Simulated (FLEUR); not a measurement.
# SnSe (Fm-3m) in FLEUR: further runs, part 2 of 2

FLEUR MaX-R8.1 (later development tree).

### Step 3. Single point, PBEsol (atoms moved at random, drawn with an rms of 0.05 Å)

Contents of inp.xml:

```xml
<?xml version="1.0" encoding="UTF-8" standalone="no"?>
<fleurInput fleurInputVersion="0.39">
   <comment>
      SnSe                                                                                                
   </comment>
   <calculationSetup>
      <cutoffs Kmax="4.1" Gmax="12.7" GmaxXC="12.7" numbands="0"/>
      <scfLoop itmax="60" minDistance="0.00001" maxIterBroyd="15" imix="Anderson" alpha="0.05" precondParam="0.0" spinf="2.0" sdNocoIR="T"/>
      <coreElectrons ctail="T" frcor="F" kcrel="0" coretail_lmax="0"/>
      <xcFunctional name="PBEs" relativisticCorrections="F"/>
      <magnetism jspins="1"/>
      <soc l_soc="F" theta="0.0" phi="0.0" spav="F"/>
      <expertModes spex="0" secvar="F"/>
      <geometryOptimization l_f="T" forcealpha="1.0" forcemix="BFGS" epsdisp="0.0005" epsforce="0.0002"/>
      <ldaU l_linMix="F" mixParam="0.05" spinf="1.0"/>
   </calculationSetup>
   <cell>
      <bzIntegration valenceElectrons="38.0" mode="hist" fermiSmearingEnergy="0.00183747">
         <kPointListSelection listName="default-1"/>
         <!-- k-points included here -->
         <xi:include xmlns:xi="http://www.w3.org/2001/XInclude" href="kpts.xml"> </xi:include>
      </bzIntegration>
      <!-- symmetry operations included here -->
      <xi:include xmlns:xi="http://www.w3.org/2001/XInclude" href="sym.xml"> </xi:include>
      <bulkLattice scale="1.0">
         <bravaisMatrix>
            <row-1>    0.0000000000000000     5.6880756350459993     5.6880756350459993</row-1>
            <row-2>    5.6880756350459993     0.0000000000000000     5.6880756350459993</row-2>
            <row-3>    5.6880756350459993     5.6880756350459993     0.0000000000000000</row-3>
         </bravaisMatrix>
      </bulkLattice>
   </cell>
   <atomSpecies>
      <species name="Tin (Sn)" element="Sn" atomicNumber="50">
         <mtSphere radius="2.63" gridPoints="879" logIncrement="0.015"/>
         <atomicCutoffs lmax="10" lnonsphr="10"/>
         <electronConfig flipSpins="F">
            <coreConfig>(1s1/2) (2s1/2) (2p1/2) (2p3/2) (3s1/2) (3p1/2) (3p3/2) (3d3/2) (3d5/2)</coreConfig>
            <valenceConfig>(4s1/2) (4p1/2) (4p3/2) (5s1/2) (4d3/2) (4d5/2) (5p1/2) (5p3/2)</valenceConfig>
            <stateOccupation state="(5p1/2)" spinUp="0.333333" spinDown="0.333333"/>
            <stateOccupation state="(5p3/2)" spinUp="0.666667" spinDown="0.666667"/>
         </electronConfig>
         <energyParameters s="5" p="5" d="4" f="4"/>
         <lo type="SCLO" l="0" n="4" eDeriv="0"/>
         <lo type="SCLO" l="1" n="4" eDeriv="0"/>
         <lo type="SCLO" l="1" n="4" eDeriv="1"/>
         <lo type="SCLO" l="2" n="4" eDeriv="2"/>
         <lo type="SCLO" l="3" n="4" eDeriv="2"/>
      </species>
      <species name="Selenium (Se)" element="Se" atomicNumber="34">
         <mtSphere radius="2.48" gridPoints="829" logIncrement="0.015"/>
         <atomicCutoffs lmax="10" lnonsphr="10"/>
         <electronConfig flipSpins="F">
            <coreConfig>(1s1/2) (2s1/2) (2p1/2) (2p3/2) (3s1/2) (3p1/2) (3p3/2)</coreConfig>
            <valenceConfig>(3d3/2) (3d5/2) (4s1/2) (4p1/2) (4p3/2)</valenceConfig>
            <stateOccupation state="(4p1/2)" spinUp="0.666667" spinDown="0.666667"/>
            <stateOccupation state="(4p3/2)" spinUp="1.333333" spinDown="1.333333"/>
         </electronConfig>
         <energyParameters s="4" p="4" d="4" f="4"/>
         <lo type="SCLO" l="2" n="3" eDeriv="0"/>
         <lo type="SCLO" l="0" n="4" eDeriv="2"/>
         <lo type="SCLO" l="1" n="4" eDeriv="2"/>
         <lo type="SCLO" l="3" n="4" eDeriv="2"/>
      </species>
   </atomSpecies>
   <atomGroups>
      <atomGroup species="Tin (Sn)">
         <relPos label="                   1">-.0184030000 .0023140000 .0063990000</relPos>
         <force calculate="T" relaxXYZ="TTT"/>
      </atomGroup>
      <atomGroup species="Selenium (Se)">
         <relPos label="                   2">.4963895000 -.4949005000 -.4963865000</relPos>
         <force calculate="T" relaxXYZ="TTT"/>
      </atomGroup>
   </atomGroups>
   <output dos="F" band="F" slice="F">
      <checks vchk="F" cdinf="F"/>
      <bandDOS minEnergy="-.5*Htr" maxEnergy="0.5*Htr" sigma="0.015" storeEVData="T"/>
      <vacuumDOS vacdos="F" integ="F" star="F" nstars="0" locx1="0.0" locy1="0.0" locx2="0.0" locy2="0.0" nstm="0" tworkf="0.0"/>
      <unfoldingBand unfoldBand="F" supercellX="1" supercellY="1" supercellZ="1"/>
      <plotting iplot="0" polar="F">
         <plot TwoD="T" vec1="  1.0  0.0  0.0" vec2="  0.0  1.0  0.0" vec3="  0.0  0.0  1.0" zero="  0.0  0.0  0.0" file="plot"/>
      </plotting>
      <chargeDensitySlicing numkpt="0" minEigenval="0.0" maxEigenval="0.0" nnne="0" pallst="F"/>
      <specialOutput eonly="F"/>
      <moessbauerParams electricFieldGradient="T" isomerShift="T" coreHyperfine="T" valenceHyperfine="T"/>
      <magneticCircularDichroism mcd="F" energyLo="-10.0" energyUp="0.0"/>
   </output>
  <!-- We include the file relax.xml here to enable relaxations (see documentation) -->
  <xi:include xmlns:xi="http://www.w3.org/2001/XInclude" href="relax.xml"> <xi:fallback/> </xi:include>
</fleurInput>
```

Contents of crystal.txt:

```
SnSe
&input cartesian=F /
0.0000000000  3.0100000000  3.0100000000
3.0100000000  0.0000000000  3.0100000000
3.0100000000  3.0100000000  0.0000000000
1.8897261246
1.0 1.0 1.0

2
50 -0.0184030000  0.0023140000  0.0063990000
34 0.4963895000  0.5050995000  0.5036135000

&kpt div1=8 div2=8 div3=8 gamma=T /
```

Potentials or basis: all-electron, FLAPW.

The run is started by

```console
$ inpgen -f crystal.txt -profile fastHighL
$ # inp.xml edited to the form shown
$ fleur_MPI
```

Output:

```text
Welcome to FLEUR        (www.flapw.de)
      MaX-Release 8.1          (www.max-centre.eu)

 ========== k-point set info ==========
 Selected k-point list: default-1
 k-point list type: mesh
 8 x 8 x 8
 Number of k points: 150

 ------------Calculation Setup---------------------------
 Number of MPI-tasks      :            1
 Number of PE/node        :            1
 Number of OMP-threads    :            1
 Most efficient MPI parallelization for:
           1           2           3           5           6          10          15          25          30          50          75         150
 Additional eigenvalue parallelization possible
 Number of basis functions:          514
 Approximate size of matrices (H+S) per k-point:         0.008 GB
 --------------------------------------------------------
 Iteration:     1   Distance:       4.72999334 me/bohr^3
 Iteration:     2   Distance:       4.26627962 me/bohr^3
 Iteration:     3   Distance:       2.18605951 me/bohr^3
 Iteration:     4   Distance:       0.97715653 me/bohr^3
 Iteration:     5   Distance:       0.68837842 me/bohr^3
 Iteration:     6   Distance:       0.08538996 me/bohr^3
 Iteration:     7   Distance:       0.07269551 me/bohr^3
 Iteration:     8   Distance:       0.02415353 me/bohr^3
 Iteration:     9   Distance:       0.00340119 me/bohr^3
 Iteration:    10   Distance:       0.00218097 me/bohr^3
 Iteration:    11   Distance:       0.00037356 me/bohr^3
 Iteration:    12   Distance:       0.00012125 me/bohr^3
 Iteration:    13   Distance:       0.00009388 me/bohr^3
 Iteration:    14   Distance:       0.00002640 me/bohr^3
 Iteration:    15   Distance:       0.00000314 me/bohr^3

 ********************************************************************
 Run finished successfully
 Stop message:
   Structural relaxation: Done
 ********************************************************************
```

out.xml (last iteration):

```text
<iteration numberForCurrentRun="   16" overallNumber="   16">
         <energyParameters units="Htr">
            <atomicEP atomType="1" spin="1" branch="5s" branchLowest="-4.53" branchHighest="0.65" value="-0.0464042676"/>
            <atomicEP atomType="1" spin="1" branch="5p" branchLowest="-2.90" branchHighest="1.27" value="0.1773191336"/>
[... 128 lines left out ...]
            <extrapolationTo0K value="-8604.9712170073"/>
         </totalEnergy>
         <totalForcesOnRepresentativeAtoms units="Htr/bohr">
            <forceTotal atomType="1" x="0.049560" y="-0.068280" z="-0.091515" F_x="0.00000000" F_y="-0.00000833" F_z="-0.00000682"/>
            <forceTotal atomType="2" x="-5.638515" y="0.000017" z="0.008470" F_x="0.00000000" F_y="0.00000739" F_z="0.00000540"/>
         </totalForcesOnRepresentativeAtoms>
      </iteration>
```

Run time: 11 min. Hardware: 1 thread of Intel Xeon Platinum 8375C at 2.90GHz (Ice Lake), shared host; peak memory 0.16 GiB.

What came out:

```yaml
Free_energy: -234153.1954 eV
Band_gap_on_the_k_mesh: 0.64 eV, direct
Valence_electrons_inside_the_program's_atomic_spheres: Sn 20.02; Se 14.64 (radii Sn 2.63, Se 2.48 bohr)
```

Levels at points of the mesh, in eV from the valence-band top:
| k point | band 16 | band 17 | band 18 | band 19 | band 20 | band 21 | band 22 | band 23 |
| --- | --- | --- | --- | --- | --- | --- | --- | --- |
| (0.00, 0.00, 0.00) | -5.03 | -2.11 | -2.10 | -2.10 | 4.33 | 4.33 | 4.37 | 5.90 |
| (0.00, 0.00, 0.50) | -8.00 | -1.87 | -1.87 | 0.00 | 0.64 | 1.31 | 1.32 | 8.20 |
| (0.00, 0.50, 0.50) | -5.96 | -5.42 | -3.57 | -3.55 | 2.98 | 5.41 | 5.44 | 6.01 |
| (0.50, 0.00, 0.00) | -7.99 | -1.87 | -1.86 | -0.03 | 0.67 | 1.30 | 1.31 | 8.20 |
| (0.50, 0.00, 0.50) | -5.99 | -5.39 | -3.56 | -3.56 | 2.99 | 5.41 | 5.42 | 6.01 |
| (0.50, 0.50, 0.00) | -6.02 | -5.36 | -3.57 | -3.56 | 3.00 | 5.41 | 5.41 | 6.01 |

Core levels (eV from the Fermi level):
| atom | levels |
| --- | --- |
| 1 Sn | 1s1/2 -28976.4, 2s1/2 -4370.1, 2p1/2 -4082.3, 2p3/2 -3851.9, 3s1/2 -839.9, 3p1/2 -723.0, 3p3/2 -680.9, 3d3/2 -474.1, 3d5/2 -465.4 |
| 2 Se | 1s1/2 -12485.9, 2s1/2 -1599.9, 2p1/2 -1435.1, 2p3/2 -1393.4, 3s1/2 -207.8, 3p1/2 -151.4, 3p3/2 -145.6 |

Caveat: spin-orbit coupling is left out, which moves the levels of the heavy elements. A k mesh can miss the band edges.
